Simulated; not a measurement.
# Ge2Pt: how settings move the results

An exercise on one series of results from a longer session: the logs are not shown, and one member is left open.

Computed with an electronic-structure code (DFT PBE, scalar-relativistic, plane waves, PAW for the base; runs at other levels say so in their headings and inputs, unless a step's input says otherwise).

1 further run of the same task is left out (set aside as unsound or not needed).

### The starting structure

The structure is orthorhombic, space group Pnnm (No. 58). The conventional cell has a = 5.779 Å, b = 6.197 Å, c = 2.914 Å, α = 90.00°, β = 90.00°, γ = 90.00°. Ge (site symmetry m) has 1 Ge at 2.50 Å and 3 Pt at 2.52 Å as nearest neighbours. Around Pt (site symmetry 2/m) lie 6 Ge at 2.52 Å.

Structure file:

```
CELL_PARAMETERS angstrom
5.77900 0.00000 0.00000
0.00000 6.19700 0.00000
0.00000 0.00000 2.91400
ATOMIC_POSITIONS crystal
Ge 0.17000 0.62500 0.00000
Ge 0.83000 0.37500 0.00000
Ge 0.33000 0.12500 0.50000
Ge 0.67000 0.87500 0.50000
Pt 0.00000 0.00000 0.00000
Pt 0.50000 0.50000 0.50000
```

Source of the structure: the Crystallography Open Database. It is taken as it stands there.

### The base input

File input.yaml:

```yaml
crystal:
  lattice:
    - [5.779, 0.0, 0.0]
    - [0.0, 6.197, 0.0]
    - [0.0, 0.0, 2.914]
  atoms:
    - { symbol: Ge, position: [0.17, 0.625, 0.0] }
    - { symbol: Ge, position: [0.83, 0.375, 0.0] }
    - { symbol: Ge, position: [0.33, 0.125, 0.5] }
    - { symbol: Ge, position: [0.67, 0.875, 0.5] }
    - { symbol: Pt, position: [0.0, 0.0, 0.0] }
    - { symbol: Pt, position: [0.5, 0.5, 0.5] }
basis:
  ecutwfc: 420
kpoints:
  mp_grid: { grid: [6, 6, 12] }
hamiltonian:
  xc: pbe
scf:
  occupations: { method: gaussian, width: 0.1 }
output:
  forces: true
  stress: true
  eigenvalues: true
  populations: true
```

It was run beforehand and gave: -7037.9828 eV/atom at zero smearing, pressure 6.47 GPa, largest force 0.350 eV/Å, no gap on the mesh, in 7 SCF cycles and 75 s.

The first run:

File input.yaml:

```yaml
crystal:
  lattice:
    - [5.779, 0.0, 0.0]
    - [0.0, 6.197, 0.0]
    - [0.0, 0.0, 2.914]
  atoms:
    - { symbol: Ge, position: [0.17, 0.625, 0.0] }
    - { symbol: Ge, position: [0.83, 0.375, 0.0] }
    - { symbol: Ge, position: [0.33, 0.125, 0.5] }
    - { symbol: Ge, position: [0.67, 0.875, 0.5] }
    - { symbol: Pt, position: [0.0, 0.0, 0.0] }
    - { symbol: Pt, position: [0.5, 0.5, 0.5] }
basis:
  ecutwfc: 420
kpoints:
  mp_grid: { grid: [6, 6, 12] }
hamiltonian:
  xc: lda
scf:
  occupations: { method: gaussian, width: 0.1 }
output:
  forces: true
  stress: true
  eigenvalues: true
```

Command:

```
dft run input.yaml --threads 1 --pin off --max-ram 2560MiB --backend cpu --events-out ev --progress --plain --runs-dir out
```

Steps of the session up to this table: Functional: LDA; Functional set to PBEsol; Functional: r2SCAN.

One of the session's tables, all rows but one given; the rest of the session is left out.

```
functional  largest force (eV/Å)
       PBE                 0.350
       LDA                 0.218
    PBEsol                 0.272
    r2SCAN                     ?
```

**Question.** Estimate the row for r2SCAN.

**Answer.** largest force (eV/Å): 0.276. In the column «largest force (eV/Å)» it lies between PBEsol (0.272) and PBE (0.350).

Times: CPU seconds on a shared machine, a rough guide.

To keep in mind: The listed cell is far from this method's equilibrium (6.5 GPa, forces up to 0.35 eV/Å), so its values are not those of the relaxed crystal. Only the runs so marked include spin-orbit coupling; the others lack it, which matters for elements this heavy.
